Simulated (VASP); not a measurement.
# SnSeS (P3m1) in VASP: a series of runs, part 2 of 2

VASP 6.6.1. Earlier steps stand in the parts before.

**3. Single point, LDA**

Contents of INCAR:

```
ADDGRID  = F            
ALGO     = Normal         # electronic algorithm
EDIFF    = 1E-6           # SCF threshold, eV
ENCUT    = 550            # plane-wave cutoff, eV
GGA      = CA             # functional
ISIF     = 2              # what is computed and relaxed
ISMEAR   = 0              # smearing method
LASPH    = T              # aspherical terms in the spheres
LCHARG   = F              # write CHGCAR
LREAL    = F              # projectors in reciprocal space
LWAVE    = F              # write WAVECAR
NELM     = 100            # most SCF steps
PREC     = Accurate       # precision mode
SIGMA    = 0.05           # smearing width, eV
```

Contents of KPOINTS:

```
k-points
0
Gamma
  5 5 3
```

Contents of POSCAR:

```
SnSeS
1.0
    3.7602027100      0.0000000000      0.0000000000
   -1.8801013550      3.2564310702      0.0000000000
    0.0000000000      0.0000000000      6.3640250100
Sn Se S
1 1 1
Direct
    0.3333333333      0.6666666667      0.0076460600
    0.0000000000      0.0000000000      0.7577104000
    0.6666666667      0.3333333333      0.2346445400
```

Potentials or basis: VASP PAW LDA potentials, release 64 (Sn, Se, S).

Run with:

```bash
$ cat potpaw_LDA.64/Sn/POTCAR potpaw_LDA.64/Se/POTCAR potpaw_LDA.64/S/POTCAR > POTCAR
$ mpirun -np 1 vasp_std > vasp.out
```

Hardware: 1 thread of Intel Xeon 6975P-C (Granite Rapids), shared host.

These settings aren't checked as converged: the numbers below hold their error.

What came out:

```yaml
Free_energy: -14.3535 eV
Pressure: -2.2 GPa
Largest_force: 0.101 eV/Å
Band_gap_on_the_k_mesh: 0.95 eV, indirect (least direct gap 1.21 eV)
```

Caveat: spin-orbit coupling is left out, which moves the levels of the heavy elements; an odd mesh through Γ misses points on the zone boundary, where band edges often lie.

**4. Single point, LDA**

INCAR is that of step 3.

KPOINTS is that of step 3.

Contents of POSCAR:

```
SnSeS
1.0
    3.7602027100      0.0000000000      0.0000000000
   -1.8801013550      3.2564310702      0.0000000000
    0.0000000000      0.0000000000      6.3640250100
Sn Se S
1 1 1
Direct
    0.3398850000      0.6647870000      0.0047460000
    0.0145630000     -0.0040820000      0.7532660000
    0.6669740000      0.3250380000      0.2478240000
```

Potentials or basis: VASP PAW LDA potentials, release 64 (Sn, Se, S).

Run with:

```bash
$ cat potpaw_LDA.64/Sn/POTCAR potpaw_LDA.64/Se/POTCAR potpaw_LDA.64/S/POTCAR > POTCAR
$ mpirun -np 1 vasp_std > vasp.out
```

OUTCAR:

```text
EDIFF = 1E-6
   ENCUT = 550
   GGA = CA
   ISIF = 2
   ISMEAR = 0
   LASPH = T
   LREAL = F
   NELM = 100
   PREC = Accurate

 Found     38 irreducible k-points:

 Following reciprocal coordinates:
            Coordinates               Weight
  0.000000  0.000000  0.000000      1.000000
  0.200000  0.000000  0.000000      2.000000
  0.000000  0.200000  0.000000      2.000000
 -0.200000  0.200000  0.000000      2.000000
  0.400000  0.000000  0.000000      2.000000
  0.000000  0.400000  0.000000      2.000000
   k-points           NKPTS =     38   k-points in BZ     NKDIM =     38   number of bands    NBANDS=     12
   number of dos      NEDOS =    301   number of ions     NIONS =      3
   total plane-waves  NPLWV =  45000
   dimension x,y,z NGX =    30 NGY =   30 NGZ =   50
   dimension x,y,z NGXF=    60 NGYF=   60 NGZF=  100
   ions per type =               1   1   1
   NGX,Y,Z   is equivalent  to a cutoff of  13.26, 13.26, 13.06 a.u.
   NGXF,Y,Z  is equivalent  to a cutoff of  26.53, 26.53, 26.12 a.u.
 SYSTEM =  unknown system
   PREC   = accura    normal or accurate (medium, high low for compatibility)
   ISTART =      0    job   : 0-new  1-cont  2-samecut
   ICHARG =      2    charge: 1-file 2-atom 10-const
[... 64 lines left out ...]
  band No.  band energies     occupation
      1     -10.9123      2.00000
      2      -9.1972      2.00000
      3      -3.3013      2.00000
      4       1.9836      2.00000
      5       2.0793      2.00000
      6       2.2881      2.00000
      7       2.5224      2.00000
      8       2.5858      2.00000
      9       3.7571      0.00000
     10       5.8911      0.00000
     11       7.4175      0.00000
     12       7.5710      0.00000
[... 61 lines left out ...]
 k-point     6 :       0.0000    0.4000    0.0000
  band No.  band energies     occupation
      1      -9.5895      2.00000
      2      -8.6540      2.00000
      3      -4.0788      2.00000
      4      -1.4555      2.00000
      5      -0.1326      2.00000
      6       0.4747      2.00000
      7       1.7864      2.00000
      8       2.3929      2.00000
      9       3.9100      0.00000
     10       6.5728      0.00000
     11       8.1695      0.00000
     12       8.2752      0.00000

 [... further k-points ...]
[... 5 lines left out ...]
  --------------------------------------------------------------------------------------
  -------------------------------------------------------------------------------------
  Total       -1.6602487     -1.7100330     -2.5118154     -0.0289836      0.0329309      0.2379804
  in kB      -34.1349057    -35.1584756    -51.6432160     -0.5959068      0.6770626      4.8929056
  external PRESSURE =     -40.3121991 kB  Pullay stress =       0.0000000 kB

 VOLUME and BASIS-vectors are now :
 -----------------------------------------------------------------------------
  energy-cutoff  :      550.00
  volume of cell :       77.93
      direct lattice vectors                 reciprocal lattice vectors
     3.760202710  0.000000000  0.000000000     0.265943109  0.153542326  0.000000000
    -1.880101355  3.256431070  0.000000000     0.000000000  0.307084651  0.000000000
     0.000000000  0.000000000  6.364025010     0.000000000  0.000000000  0.157133261

 POSITION                                       TOTAL-FORCE (eV/Angst)
 -----------------------------------------------------------------------------------
      0.02817      2.16483      0.03020         0.082121     -0.059769      0.656686
     -1.81767      3.24314      4.79380        -0.123372      0.017022      0.260563
      1.89685      1.05846      1.57716         0.041252      0.042747     -0.917250
 -----------------------------------------------------------------------------------
    total drift:                                0.000003      0.000065     -0.000472

  FREE ENERGIE OF THE ION-ELECTRON SYSTEM (eV)
  ---------------------------------------------------
  free  energy   TOTEN  =       -14.2973389638 eV

  energy  without entropy=      -14.2973389638  energy(sigma->0) =      -14.29733896
```

stdout:

```text
POSCAR found type information on POSCAR SnSeS
 POSCAR found :  3 types and       3 ions
 scaLAPACK will be used
 LDA part: xc-table for (Slater(with rela. corr.)+CA(PZ))
 , standard interpolation
 POSCAR, INCAR and KPOINTS ok, starting setup
 FFT: planning ... GRIDC
 FFT: planning ... GRID_SOFT
 FFT: planning ... GRID
 WAVECAR not read
 entering main loop
```

The run converged, but some of its settings lie outside the range that counts as converged, so its numbers aren't taken as properties of the crystal.

Results:

```yaml
Free_energy: -14.2973 eV
Pressure: -4.0 GPa
Largest_force: 0.919 eV/Å
Band_gap_on_the_k_mesh: 0.80 eV, indirect (least direct gap 1.17 eV)
```

Caveat: spin-orbit coupling is left out, which moves the levels of the heavy elements; an odd mesh through Γ misses points on the zone boundary, where band edges often lie.

**5. Single point, LDA**

Edit INCAR of step 4 so:

```diff
@@ -3,3 +3,3 @@
 EDIFF    = 1E-6           # SCF threshold, eV
-ENCUT    = 550            # plane-wave cutoff, eV
+ENCUT    = 450            # plane-wave cutoff, eV
 GGA      = CA             # functional
```

Contents of KPOINTS:

```
k-points
0
Gamma
  6 6 3
```

Contents of POSCAR:

```
SnSeS
1.0
    3.7602027100      0.0000000000      0.0000000000
   -1.8801013550      3.2564310702      0.0000000000
    0.0000000000      0.0000000000      6.3640250100
Sn Se S
1 1 1
Direct
    0.3333333333      0.6666666667      0.0076460600
    0.0000000000      0.0000000000      0.7577104000
    0.6666666667      0.3333333333      0.2346445400
```

Potentials or basis: VASP PAW LDA potentials, release 64 (Sn, Se, S).

Run with:

```bash
$ cat potpaw_LDA.64/Sn/POTCAR potpaw_LDA.64/Se/POTCAR potpaw_LDA.64/S/POTCAR > POTCAR
$ mpirun -np 1 vasp_std > vasp.out
```

OUTCAR:

```text
EDIFF = 1E-6
   ENCUT = 450
   GGA = CA
   ISIF = 2
   ISMEAR = 0
   LASPH = T
   LREAL = F
   NELM = 100
   PREC = Accurate

 Found     17 irreducible k-points:

 Following reciprocal coordinates:
            Coordinates               Weight
  0.000000  0.000000  0.000000      1.000000
  0.166667 -0.000000  0.000000      6.000000
  0.333333 -0.000000  0.000000      6.000000
  0.500000  0.000000  0.000000      3.000000
[... 159 lines left out ...]
      6       0.1002      2.00000
      7       1.3341      2.00000
      8       1.9310      2.00000
      9       4.3840      0.00000
     10       7.8800      0.00000
     11       8.2417      0.00000
     12       9.0071      0.00000

 [... further k-points ...]
[... 5 lines left out ...]
  --------------------------------------------------------------------------------------
  -------------------------------------------------------------------------------------
  Total       -1.2167360     -1.2167360     -0.8643760      0.0000000      0.0000000      0.0000000
  in kB      -25.0162336    -25.0162336    -17.7716707      0.0000000      0.0000000      0.0000000
  external PRESSURE =     -22.6013793 kB  Pullay stress =       0.0000000 kB

 VOLUME and BASIS-vectors are now :
 -----------------------------------------------------------------------------
  energy-cutoff  :      450.00
  volume of cell :       77.93
      direct lattice vectors                 reciprocal lattice vectors
     3.760202710  0.000000000  0.000000000     0.265943109  0.153542326  0.000000000
    -1.880101355  3.256431070  0.000000000     0.000000000  0.307084651  0.000000000
     0.000000000  0.000000000  6.364025010     0.000000000  0.000000000  0.157133261

 POSITION                                       TOTAL-FORCE (eV/Angst)
 -----------------------------------------------------------------------------------
     -0.00000      2.17095      0.04866         0.000000     -0.000000     -0.026569
      0.00000      0.00000      4.82209         0.000000     -0.000000      0.086432
      1.88010      1.08548      1.49328        -0.000000      0.000000     -0.059863
 -----------------------------------------------------------------------------------
    total drift:                                0.000000     -0.000000     -0.000439

  FREE ENERGIE OF THE ION-ELECTRON SYSTEM (eV)
  ---------------------------------------------------
  free  energy   TOTEN  =       -14.3723928995 eV

  energy  without entropy=      -14.3723928995  energy(sigma->0) =      -14.37239290
```

Hardware: 1 thread of Intel Xeon 6975P-C (Granite Rapids), shared host.

These settings aren't checked as converged: the numbers below hold their error.

What came out:

| Property | Result |
| --- | --- |
| Free energy | -14.3724 eV |
| Pressure | -2.3 GPa |
| Largest force | 0.086 eV/Å |
| Band gap on the k mesh | 0.86 eV, indirect (least direct gap 1.21 eV) |

Caveat: spin-orbit coupling is left out, which moves the levels of the heavy elements; an odd mesh through Γ misses points on the zone boundary, where band edges often lie.
